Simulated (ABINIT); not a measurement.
# PdRh (R-3m) in ABINIT: optical spectrum with PBEsol

Aim: the optical spectrum of PdRh with PBEsol.

All numbers are computed with ABINIT 10.8.3 (patched build); they aren't measurements. Logs are shortened: lines on timing, memory, paths and dates and some standing lists are left out, and cuts for length are marked. The log counts tension as positive stress, the text compression.

## (1) The crystal as given

Symmetry: R-3m, No. 166, trigonal system. The conventional cell has a = 2.758 Å, b = 2.758 Å, c = 13.486 Å, α = 90.00°, β = 90.00°, γ = 120.00°. Around Pd (site symmetry -3m) lie 6 Rh at 2.75 Å and 6 Pd at 2.76 Å. Rh (site symmetry -3m) is surrounded by 6 Pd at 2.75 Å and 6 Rh at 2.76 Å.

The cell comes from a database or a generator and needn't be the stable form of this composition.

## (2) Optical spectrum, PBEsol

File run.abi:

```
# Datasets
ndtset 3

# Pseudopotentials
pp_dirpath "./"
pseudos "Pd.upf, Rh.upf"

# Structure
acell 4.7690197085 4.7690197085 4.7690197085 Angstrom
rprim
     0.2892030348     0.1669714500     0.9425933055
    -0.2892030348     0.1669714500     0.9425933055
     0.0000000000    -0.3339429000     0.9425933055
ntypat 2
znucl 46 45
natom 2
typat 1 2
xred
            0.0            0.0            0.0
            1/2            1/2            1/2

# Plane-wave basis
ecut 40.0

# k points
ngkpt 16 16 16
nshiftk 1
shiftk 0.0 0.0 0.0
istwfk *1

# Exchange and correlation
ixc -116133

# Bands and occupations
occopt 4
tsmear 0.00734986

# SCF cycle
nstep 80

# Output
iomode 3
prteig 0
prtebands 0

# Dataset 1: ground state
nband1 22
tolvrs1 1.0e-12
prtden1 1
prtwf1 0
kptopt1 1

# Dataset 2: empty bands at fixed density
iscf2 -3
getden2 1
nband2 28
nbdbuf2 4
tolwfr2 1.0e-12
nstep2 120
prtden2 0
kptopt2 1

# Dataset 3: wave functions and velocity matrix elements in the full zone
optdriver3 8
wfk_task3 "wfk_optics_fullbz"
getwfk3 2
nband3 24
kptopt3 1
prtevk3 1
inclvkb3 2
```

File optic.abi:

```
&FILES
 ddkfile_1 = 'runo_DS3_1_EVK.nc',
 ddkfile_2 = 'runo_DS3_2_EVK.nc',
 ddkfile_3 = 'runo_DS3_3_EVK.nc',
 wfkfile = 'runo_DS3_WFK.nc'
/
&PARAMETERS
 broadening = 0.005512,
 domega = 0.002,
 maxomega = 0.8,
 scissor = 0.000000,
 tolerance = 0.002
/
&COMPUTATIONS
 num_lin_comp = 2,
 lin_comp = 11,33,
 num_nonlin_comp = 0
/
```

Potentials or basis: PseudoDojo NC SR PBEsol v0.4 stringent.

On the command line:

```bash
> mpirun --bind-to none -np 4 abinit run.abi > log 2>&1
> optic optic.abi > optic.log 2>&1
```

run.abo:

```text
.Version 10.8.3 of ABINIT
 DATASET    1 : space group R-3 m (#166); Bravais hR (rhombohedral)
================================================================================
 Values of the parameters that define the memory need for DATASET  1.
     intxc =       0    ionmov =       0      iscf =       7    lmnmax =       6
     lnmax =       6     mgfft =      54  mpssoang =       3    mqgrid =    3001
     natom =       2  nloc_mem =       1    nspden =       1   nspinor =       1
    nsppol =       1      nsym =      12    n1xccc =    2501    ntypat =       2
    occopt =       4   xclevel =       2
       mpw =        2443          nfft =      157464          nkpt =         417
================================================================================
================================================================================
[... 13 lines left out ...]
 DATASET    3 : space group R-3 m (#166); Bravais hR (rhombohedral)
================================================================================
 Values of the parameters that define the memory need for DATASET  3.
     intxc =       0    ionmov =       0      iscf =       7    lmnmax =       6
     lnmax =       6     mgfft =      54  mpssoang =       3    mqgrid =    3001
     natom =       2  nloc_mem =       1    nspden =       1   nspinor =       1
    nsppol =       1      nsym =      12    n1xccc =    2501    ntypat =       2
    occopt =       4   xclevel =       2
       mpw =        2443          nfft =      157464          nkpt =         417
================================================================================
================================================================================

--------------------------------------------------------------------------------
------------- Echo of variables that govern the present computation ------------
--------------------------------------------------------------------------------
 -outvars: echo values of preprocessed input variables --------
            acell      9.0121411381E+00  9.0121411381E+00  9.0121411381E+00 Bohr
              amu      1.06420000E+02  1.02905500E+02
             ecut      4.00000000E+01 Hartree
           getden1          0
           getden2          1
           getden3          0
           getwfk1          0
           getwfk2          0
           getwfk3          2
             iscf1          7
             iscf2         -3
             iscf3          7
                       outvar_i_n : Printing only first  50 k-points.
              ixc     -116133
           jdtset        1    2    3
                       outvar_i_n : Printing only first  50 k-points.
         kptrlatt       16    0    0      0   16    0      0    0   16
          kptrlen      8.34028342E+01
            natom           2
            nband1         22
            nband2         28
            nband3         24
           nbdbuf1          0
           nbdbuf2          4
           nbdbuf3          0
           ndtset           3
            ngfft          54      54      54
             nkpt         417
            nstep1         80
            nstep2        120
            nstep3         80
             nsym          12
           ntypat           2
                       prtocc : prtvol=0, do not print more k-points.
                       prtocc : prtvol=0, do not print more k-points.
                       prtocc : prtvol=0, do not print more k-points.
           occopt           4
        optdriver1          0
        optdriver2          0
        optdriver3          8
           prtden1          1
           prtden2          0
           prtden3          1
        prtebands           0
           prteig           0
           prtevk1          0
           prtevk2          0
           prtevk3          1
            prtwf1          0
            prtwf2          1
            prtwf3          1
            rprim      2.8920303480E-01  1.6697145000E-01  9.4259330550E-01
                      -2.8920303480E-01  1.6697145000E-01  9.4259330550E-01
                       0.0000000000E+00 -3.3394290000E-01  9.4259330550E-01
          spgroup         166
           tolvrs1     1.00000000E-12
           tolvrs2     0.00000000E+00
           tolvrs3     0.00000000E+00
           tolwfr1     0.00000000E+00
           tolwfr2     1.00000000E-12
           tolwfr3     0.00000000E+00
           tsmear      7.34986000E-03 Hartree
            typat      1  2
         wfk_task1          0
         wfk_task2          0
         wfk_task3          7
                       outvars : Printing only first  50 k-points.
           xangst      0.0000000000E+00  0.0000000000E+00  0.0000000000E+00
                       4.0939133720E-17 -2.9094980345E-17  6.7428690765E+00
            xcart      0.0000000000E+00  0.0000000000E+00  0.0000000000E+00
[... 213 lines left out ...]
  2.98E-13  7.45E-13  1.74E-13  2.02E-13  2.76E-13  3.37E-13  4.60E-13  5.09E-13
  2.59E-13  8.41E-13  4.40E-13  5.80E-13  5.63E-13  5.07E-13  4.97E-13  2.55E-13
  3.55E-13  9.37E-13  3.17E-13  5.86E-13
 -2.6023E+00 -2.3826E+00 -1.3475E+00 -1.3359E+00 -1.3359E+00 -1.2008E+00
 -1.1946E+00 -1.1946E+00  2.2511E-01  2.9535E-01  3.8605E-01  3.8605E-01
  3.9312E-01  3.9584E-01  3.9584E-01  4.5584E-01  4.5584E-01  5.0828E-01
  5.0828E-01  5.2667E-01  7.7429E-01  1.0846E+00  1.1120E+00  1.2590E+00
  1.2590E+00  1.2897E+00  1.2897E+00  1.2917E+00
 prteigrs : prtvol=0 or 1, do not print more k-points.

--- !ResultsGS
iteration_state: {dtset: 2, }
comment   : Summary of ground state results
lattice_vectors:
- [  2.6063386,   1.5047703,   8.4947839, ]
- [ -2.6063386,   1.5047703,   8.4947839, ]
- [  0.0000000,  -3.0095405,   8.4947839, ]
lattice_lengths: [   9.01214,    9.01214,    9.01214, ]
lattice_angles: [ 33.620,  33.620,  33.620, ] # degrees, (23, 13, 12)
lattice_volume:   1.9989624E+02
convergence: {deltae:  0.000E+00, res2:  0.000E+00, residm:  9.995E-13, diffor:  0.000E+00, }
etotal    :  -2.52069214E+02
entropy   :   0.00000000E+00
fermie    :   4.97539964E-01
cartesian_stress_tensor: null
pressure_GPa: null
xred      :
- [  0.0000E+00,   0.0000E+00,   0.0000E+00, Pd]
- [  5.0000E-01,   5.0000E-01,   5.0000E-01, Rh]
cartesian_forces: null
force_length_stats: {min: null, max: null, mean: null, }
...

 Integrated electronic density in atomic spheres:
 ------------------------------------------------
 Atom  Sphere_radius  Integrated_density
    1        2.00000         15.22195405
    2        2.00000         14.01314951
================================================================================

 ----iterations are completed or convergence reached----

 Mean square residual over all n,k,spin=   41.267E-14; max=  99.954E-14
 reduced coordinates (array xred) for    2 atoms
       0.000000000000      0.000000000000      0.000000000000
       0.500000000000      0.500000000000      0.500000000000

 cartesian coordinates (angstrom) at end:
    1      0.00000000000000     0.00000000000000     0.00000000000000
    2      0.00000000000000    -0.00000000000000     6.74286907654449
 length scales=  9.012141138122  9.012141138122  9.012141138122 bohr
              =  4.769019708500  4.769019708500  4.769019708500 angstroms
 Eigenvalues (hartree) for nkpt= 417  k points:
 kpt#   1, nband= 28, wtk=  0.00024, kpt=  0.0000  0.0000  0.0000 (reduced coord)
  -2.60227   -2.38255   -1.34746   -1.33590   -1.33590   -1.20077   -1.19464   -1.19464
   0.22511    0.29535    0.38605    0.38605    0.39312    0.39584    0.39584    0.45584
   0.45584    0.50828    0.50828    0.52667    0.77429    1.08455    1.11202    1.25896
   1.25896    1.28974    1.28974    1.29169
      occupation numbers for kpt#   1
   2.00000    2.00000    2.00000    2.00000    2.00000    2.00000    2.00000    2.00000
   2.00000    2.00000    2.00000    2.00000    2.00000    2.00000    2.00000    2.00000
   2.00000    0.00278    0.00278    0.00000    0.00000    0.00000    0.00000    0.00000
   0.00000    0.00000    0.00000    0.00000
 prteigrs : prtvol=0 or 1, do not print more k-points.

--- !EnergyTerms
iteration_state     : {dtset: 2, }
comment             : Components of total free energy in Hartree
kinetic             :  8.40856984887943E+01
hartree             :  4.58596560481729E+01
xc                  : -3.92432935537926E+01
Ewald energy        : -1.90659994640073E+02
psp_core            :  8.34914132868966E+00
local_psp           : -1.68536616518276E+02
non_local_psp       :  8.07607415505699E+00
internal            : -2.52069334691428E+02
'-kT*entropy'       :  1.20826097878448E-04
total_energy        : -2.52069213865330E+02
...

--- !EnergyTermsDC
iteration_state     : {dtset: 2, }
comment             : '"Double-counting" decomposition of free energy'
band_energy         : -1.77162325576269E+01
Ewald energy        : -1.90659994640073E+02
psp_core            :  8.34914132868966E+00
xc_dc               : -5.20422486999833E+01
internal            : -2.52069334568993E+02
'-kT*entropy'       :  1.20826097878448E-04
total_energy_dc     : -2.52069213742895E+02
...

================================================================================
== DATASET  3 ==================================================================

--- !DatasetInfo
iteration_state: {dtset: 3, }
dimensions: {natom: 2, nkpt: 417, mband: 24, nsppol: 1, nspinor: 1, nspden: 1, mpw: 2443, }
cutoff_energies: {ecut:  40.0, pawecutdg:  -1.0, }
electrons: {nelect:   3.50000000E+01, charge:   0.00000000E+00, occopt:   4.00000000E+00, tsmear:   7.34986000E-03, }
meta: {optdriver: 8, wfk_task: 7, }
...

 mkfilename : getwfk/=0, take file _WFK from output of DATASET   2.

--------------------------------------------------------------------------------

 Computation of velocity matrix elements (DDK)

 Parameters extracted from the Abinit header:
    ecut:     40.0
    nkpt:    4096
    mband:   28
    nsppol:  1
    nspinor: 1
    useylm:  0
    inclvkb: 2
    bmin: 1, bmax: 28
    Computing diagonal and off-diagonal matrix elements
    Between band index bmin: 1, bmax: 28

== END DATASET(S) ==============================================================
================================================================================

 -outvars: echo values of variables after computation  --------
            acell      9.0121411381E+00  9.0121411381E+00  9.0121411381E+00 Bohr
           etotal1    -2.5206921374E+02
           etotal2    -2.5206921374E+02
           etotal3     0.0000000000E+00
            fcart1    -0.0000000000E+00 -0.0000000000E+00 -0.0000000000E+00
                      -0.0000000000E+00 -0.0000000000E+00 -0.0000000000E+00
            fcart3     0.0000000000E+00  0.0000000000E+00  0.0000000000E+00
                       0.0000000000E+00  0.0000000000E+00  0.0000000000E+00
            rprim      2.8920303480E-01  1.6697145000E-01  9.4259330550E-01
                      -2.8920303480E-01  1.6697145000E-01  9.4259330550E-01
                       0.0000000000E+00 -3.3394290000E-01  9.4259330550E-01
           strten1     4.2235775358E-04  4.2235774965E-04  4.3563939656E-04
                       0.0000000000E+00  0.0000000000E+00  0.0000000000E+00
           strten3     0.0000000000E+00  0.0000000000E+00  0.0000000000E+00
                       0.0000000000E+00  0.0000000000E+00  0.0000000000E+00
           xangst      0.0000000000E+00  0.0000000000E+00  0.0000000000E+00
                       4.0939133720E-17 -2.9094980345E-17  6.7428690765E+00
             xred      0.0000000000E+00  0.0000000000E+00  0.0000000000E+00
                       5.0000000000E-01  5.0000000000E-01  5.0000000000E-01
 Calculation completed.
```

It took 15 min on 4 MPI ranks of Arm Neoverse V1, shared host; peak memory 7 GiB.

What came out:

```
Free energy            : -6859.1527 eV
Pressure               : -12.6 GPa
Band gap on the k mesh : none (metal or under the smearing width)
```

Stress tensor (GPa, compression positive):
```
-12.43   0.00   0.00
  0.00 -12.43   0.00
  0.00   0.00 -12.82
```

Dielectric function (mean over the directions given):
```tsv
energy (eV)	real part	imaginary part
0.33	97.57	184.33
0.76	-16.84	88.44
1.31	-16.28	40.40
1.74	-12.58	23.71
2.29	-8.12	16.40
2.83	-6.47	12.20
3.27	-6.52	9.64
3.81	-4.47	6.01
4.25	-2.88	5.37
4.79	-2.13	3.97
5.33	-1.46	4.25
5.77	-1.88	3.30
6.31	-0.99	2.32
6.75	-0.67	2.29
7.29	-0.16	1.81
7.84	0.62	1.59
8.27	1.02	1.60
8.82	1.27	2.04
9.36	1.54	2.06
9.80	1.50	2.35
10.34	1.19	2.32
10.78	1.16	2.35
11.32	1.27	2.23
11.86	1.24	2.29
12.30	1.12	2.32
12.84	1.18	2.15
13.28	1.14	2.38
13.82	0.98	2.13
14.37	1.05	2.22
14.80	1.05	2.15
15.35	0.80	2.20
15.89	0.87	2.11
16.33	0.82	2.04
16.87	0.91	1.97
17.31	1.03	2.01
17.85	1.07	2.00
18.39	1.23	2.20
18.83	1.54	2.63
19.38	0.91	3.28
19.92	0.03	3.14
```

Caveat: the intraband (Drude) term is left out; spectra need much finer meshes, so this one isn't converged; independent-particle spectra lack excitons.
